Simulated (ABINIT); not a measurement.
Runs of ABINIT 10.8.3 (patched build) on InBi. It takes space group P4/nmm (No. 129, tetragonal). Conventional cell: a = 4.959 Å, b = 4.959 Å, c = 4.840 Å, α = 90.00°, β = 90.00°, γ = 90.00°. Bi (site symmetry 4mm) is surrounded by 4 In at 3.12 Å. Around In (site symmetry -4m2) lie 4 Bi at 3.12 Å and 4 In at 3.51 Å. 

| task | level | potentials or basis | k mesh | cutoff (eV) | fine-grid cutoff | mesh quality | gap on the mesh (eV) | largest force (eV/Å) |
| --- | --- | --- | --- | --- | --- | --- | --- | --- |
| single point | PBEsol | JTH PAW PBE v2.0 | 4 × 4 × 4 | 463 | 925.187 eV | not flagged | none | (b) |
| band structure | LDA | JTH PAW LDA v2.0 sp | 6 × 6 × 6 | 408 | 816.342 eV | not flagged | none | 0.09 |
| single point | r2SCAN | JTH PAW PBE v2.0 | 2 × 2 × 2 | 544 | 1088.46 eV | coarse | none | (a) |
| single point | PBEsol | JTH PAW PBE v2.0 | 5 × 5 × 5 | 463 | 925.187 eV | not flagged | none | 0.13 |
| single point | LDA | JTH PAW LDA v2.0 | 2 × 2 × 2 | 463 | 925.187 eV | coarse | none | 0.14 |

Alike in all rows: no spin polarisation; cell as given; smearing fermi-dirac 0.05 eV.

Task: Fill in the values left out.

Result: (a) 0.11; (b) 0.06.

Caveats: some runs use coarse meshes; spin-orbit coupling is left out, which moves the levels of the heavy elements; the PAW data sets were made with another functional, which shifts forces and pressure a little (some runs); this set keeps more shells in the core, which shifts pressures and gaps (some runs).

A k mesh can miss the band edges, and the runs leave out spin-orbit coupling on Bi, In.

A gap of «none» marks a metal or a gap under the smearing width.

The runs don't all hold the same shells in valence.

Runs at the PBE level aren't shown here.

Wall-clock times with 4 atoms in the input: LDA single point, 6.7 s; LDA band structure, 25 s; r2SCAN single point, 44 s; PBEsol single point (2 runs), 41 to 46 s each. They ran on one thread of AMD EPYC 9R45 (Zen 5). Launch command: `abinit run.abi > log 2>&1`. Each time covers all that its run computed. The hosts were shared with other jobs.
